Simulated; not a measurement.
## Varying the input for RbBH$_{4}$

The reference input for the program (plane-wave DFT with PAW):

```yaml
crystal:
  lattice:
    - [0.0, 3.45324022, 3.45324022]
    - [3.45324022, 0.0, 3.45324022]
    - [3.45324022, 3.45324022, 0.0]
  atoms:
    - { symbol: Rb, position: [0.0, 0.0, 0.0] }
    - { symbol: B, position: [0.5, 0.5, 0.5] }
    - { symbol: H, position: [0.6024152, 0.6024152, 0.6024152] }
    - { symbol: H, position: [0.1927544, 0.6024152, 0.6024152] }
    - { symbol: H, position: [0.6024152, 0.6024152, 0.1927544] }
    - { symbol: H, position: [0.6024152, 0.1927544, 0.6024152] }
basis:
  ecutwfc: 420
kpoints:
  mp_grid: { grid: [4, 4, 4] }
hamiltonian:
  xc: pbe
scf:
  occupations: { method: gaussian, width: 0.1 }
output:
  forces: true
  stress: true
  eigenvalues: true
```

Command:

```bash
dft run input.yaml --threads 1 --pin off --max-ram 1331MiB --backend cpu --events-out ev --progress --plain --runs-dir out
```

The run converges in 6 SCF iterations on 8 irreducible k-points: pressure 0.99 GPa, largest force 0.080 eV/Å, gap on the sampled k-points 6.08 eV.

These settings were drawn at random to show what each does; none of the numbers is a converged property of the crystal. Each trial's input is given as a difference from the reference's; energies are extrapolated to zero smearing where there is one, and pressure is positive in compression. Charged cells sit in a uniform background, and their pressures hang on that convention.

**Question.** Trial 1:

```diff
 basis:
-  ecutwfc: 420
+  ecutwfc: "17 Ry"
 kpoints:
+  band_path: { path: [[0, 0, 0], [0.5, 0, 0], [0.5, 0.5, 0.5]], npoints: 8 }
 hamiltonian:
-  xc: pbe
+  xc: lda
 scf:
-  occupations: { method: gaussian, width: 0.1 }
+  occupations: { method: methfessel_paxton, width: 0.03 }
 output:
+  efg: {}
```

How does this run end?

**Answer.** The run converges in 6 SCF iterations on 8 irreducible k-points: pressure -0.02 GPa (unreliable at so low a cutoff), largest force 0.444 eV/Å (unreliable too), gap on the sampled k-points 5.58 eV. It warns that the cutoff lies under the recommended one, 420 eV for these potentials; that field gradients leave spin–orbit coupling out.

**Question.** Trial 2 (volume scaled):

```diff
 crystal:
   lattice:
-    - [0.0, 3.45324022, 3.45324022]
-    - [3.45324022, 0.0, 3.45324022]
-    - [3.45324022, 3.45324022, 0.0]
+    - [0.0, 3.4474752006, 3.4474752006]
+    - [3.4474752006, 0.0, 3.4474752006]
+    - [3.4474752006, 3.4474752006, 0.0]
 basis:
-  ecutwfc: 420
+  ecutwfc: 360
 scf:
-  occupations: { method: gaussian, width: 0.1 }
+  occupations: { method: fermi_dirac, width: 0.032 }
```

What happens?

**Answer.** The run converges in 6 SCF iterations on 8 irreducible k-points: energy 5.04 meV per atom above the reference, pressure 1.21 GPa, largest force 0.127 eV/Å, gap on the sampled k-points 6.08 eV. It warns that the cutoff lies under the recommended one, 420 eV for these potentials.

**Question.** Trial 3:

```diff
 basis:
-  ecutwfc: 420
+  ecutwfc: "17 Ha"
 hamiltonian:
-  xc: pbe
+  xc: blyp
 scf:
-  occupations: { method: gaussian, width: 0.1 }
+  occupations: { method: cold }
```

How does this run end?

**Answer.** The run converges in 6 SCF iterations on 8 irreducible k-points: pressure 1.32 GPa, largest force 0.075 eV/Å, gap on the sampled k-points 6.19 eV. Forces of BLYP on these PAW sets can be off by 10 %.

**Question.** Trial 4:

```diff
 basis:
-  ecutwfc: 420
+  ecutwfc: "24 Ha"
 scf:
+  algorithm: all
+  max_iter: 53
```

How does this run end?

**Answer.** The program refuses the input:

```text
Error: YAML parse error: error: line 21 column 14: unknown variant `all`, expected one of auto, density_mixing, direct_min
```

Next try, with these keys changed back:

```diff
 scf:
-  algorithm: all
```

The run converges in 6 SCF iterations on 8 irreducible k-points: energy 1.57 meV per atom below the reference, pressure 0.98 GPa, largest force 0.079 eV/Å, gap on the sampled k-points 6.08 eV.

**Question.** Trial 5:

```diff
 crystal:
   atoms:
-    - { symbol: Rb, position: [0.0, 0.0, 0.0] }
-    - { symbol: B, position: [0.5, 0.5, 0.5] }
-    - { symbol: H, position: [0.6024152, 0.6024152, 0.6024152] }
-    - { symbol: H, position: [0.1927544, 0.6024152, 0.6024152] }
-    - { symbol: H, position: [0.6024152, 0.6024152, 0.1927544] }
-    - { symbol: H, position: [0.6024152, 0.1927544, 0.6024152] }
+    - { symbol: Rb, position: [0.763, 0.829, 0.986] }
+    - { symbol: B, position: [1.263, 1.329, 1.486] }
+    - { symbol: H, position: [1.3654152, 1.4314152, 1.5884152] }
+    - { symbol: H, position: [0.9557544, 1.4314152, 1.5884152] }
+    - { symbol: H, position: [1.3654152, 1.4314152, 1.1787544] }
+    - { symbol: H, position: [1.3654152, 1.0217544, 1.5884152] }
 basis:
-  ecutwfc: 420
+  ecutwfc: "12 Ha"
 scf:
+  n_extra_bands: -2
+  max_iter: 80
+  convergence: { dr2_threshold: "1e-11 eV" }
 output:
+  populations: true
```

What does the program give?

**Answer.** The program refuses the input:

```text
Error: YAML parse error: error: line 21 column 18: invalid u64
```

Next try, with these keys changed back:

```diff
 scf:
-  n_extra_bands: -2
```

The run converges in 9 SCF iterations on 8 irreducible k-points: energy 11.7 meV per atom above the reference, pressure 1.10 GPa, largest force 0.113 eV/Å, gap on the sampled k-points 6.07 eV. It warns that the cutoff lies under the recommended one, 420 eV for these potentials.

**Question.** Trial 6:

```diff
+total_charge: -40
 scf:
-  occupations: { method: gaussian, width: 0.1 }
+  occupations: { method: fixed }
+  max_iter: 80
+  convergence: { dr2_threshold: "1e-10 eV" }
```

What happens?

**Answer.** The run converges in 13 SCF iterations on 8 irreducible k-points: pressure 202 GPa (with the neutralising background of the charged cell), largest force 2.930 eV/Å, no gap. It warns that bands overlap at the filling; that the bands looked metallic on the way.

**Question.** Trial 7:

```diff
 basis:
-  ecutwfc: 420
+  ecutwfc: 150
 kpoints:
-  mp_grid: { grid: [4, 4, 4] }
+  mp_grid: { kspacing: 0.98 }
+  band_path: { path: [VBM, CBM], npoints: 5 }
 scf:
+  lower_state_search: "off"
+  mixing: { algorithm: broyden, beta: 0.061, preconditioner: kerker }
+  max_iter: 75
```

What happens?

**Answer.** The run converges in 14 SCF iterations on 3 irreducible k-points: energy 695 meV per atom above the reference, pressure 2.58 GPa (unreliable at so low a cutoff), largest force 0.226 eV/Å (unreliable too), gap on the sampled k-points 5.87 eV. It warns that the cutoff lies under the recommended one, 420 eV for these potentials.

**Question.** Trial 8:

```diff
 hamiltonian:
+  hubbard:
+    sites: [{ species: H, l: d, u_eff: 40.0 }]
+    projectors: ortho-atomic
 scf:
+  n_extra_bands: 20
+  max_iter: 78
```

What happens?

**Answer.** The program refuses the input:

```text
Error: inconsistent input (hamiltonian.hubbard.sites[].l, hamiltonian.hubbard.sites[].shell): the file of H doesn't list 3d, and it can't be added: PBE doesn't bind the shell 3d of the free atom, whose level lies at +0.75 eV. Type an atom or ion with it (hamiltonian.pseudopotentials.projection_atoms), take another file or name another shell
```

Next try, with these keys changed back:

```diff
 hamiltonian:
-  hubbard:
-    sites: [{ species: H, l: d, u_eff: 40.0 }]
-    projectors: ortho-atomic
```

The run converges in 6 SCF iterations on 8 irreducible k-points: the reference's energy to 0.01 meV per atom, pressure 0.99 GPa, largest force 0.080 eV/Å, gap on the sampled k-points 6.08 eV.

**Question.** Trial 9:

```diff
 basis:
-  ecutwfc: 420
+  ecutwfc: "13 Ha"
 scf:
+  mixing: { algorithm: anderson, preconditioner: none }
+  initial_density: { chi_scale: 0, normalization: atom }
+  max_iter: 67
```

How does this run end?

**Answer.** The run converges in 8 SCF iterations on 8 irreducible k-points: energy 5.77 meV per atom above the reference, pressure 1.04 GPa, largest force 0.093 eV/Å, gap on the sampled k-points 6.08 eV. It warns that the cutoff lies under the recommended one, 420 eV for these potentials.

**Question.** Trial 10 (origin moved):

```diff
 crystal:
   atoms:
-    - { symbol: Rb, position: [0.0, 0.0, 0.0] }
-    - { symbol: B, position: [0.5, 0.5, 0.5] }
-    - { symbol: H, position: [0.6024152, 0.6024152, 0.6024152] }
-    - { symbol: H, position: [0.1927544, 0.6024152, 0.6024152] }
-    - { symbol: H, position: [0.6024152, 0.6024152, 0.1927544] }
-    - { symbol: H, position: [0.6024152, 0.1927544, 0.6024152] }
+    - { symbol: Rb, position: [0.62, 0.627, 0.498] }
+    - { symbol: B, position: [1.12, 1.127, 0.998] }
+    - { symbol: H, position: [1.2224152, 1.2294152, 1.1004152] }
+    - { symbol: H, position: [0.8127544, 1.2294152, 1.1004152] }
+    - { symbol: H, position: [1.2224152, 1.2294152, 0.6907544] }
+    - { symbol: H, position: [1.2224152, 0.8197544, 1.1004152] }
 basis:
-  ecutwfc: 420
+  ecutwfc: "47 Ry"
 hamiltonian:
-  xc: pbe
+  xc: r2scan
```

What does the program give?

**Answer.** The run converges in 7 SCF iterations on 8 irreducible k-points: pressure 0.12 GPa, largest force 0.019 eV/Å, gap on the sampled k-points 6.48 eV.

Time and hardware: 19 of the runs behind this took 0.82 to 30 s of wall time each (median 2.6 s), on 1 to 8 threads (processor not recorded). Among them: PBE single point (8 runs), 2.1 to 7.8 s each on one thread; BLYP single point, 2.6 s on one thread; LDA single point, 3.2 s on one thread; r2SCAN single point, 19 s on one thread. This isn't a like-for-like benchmark. The program was a development build.
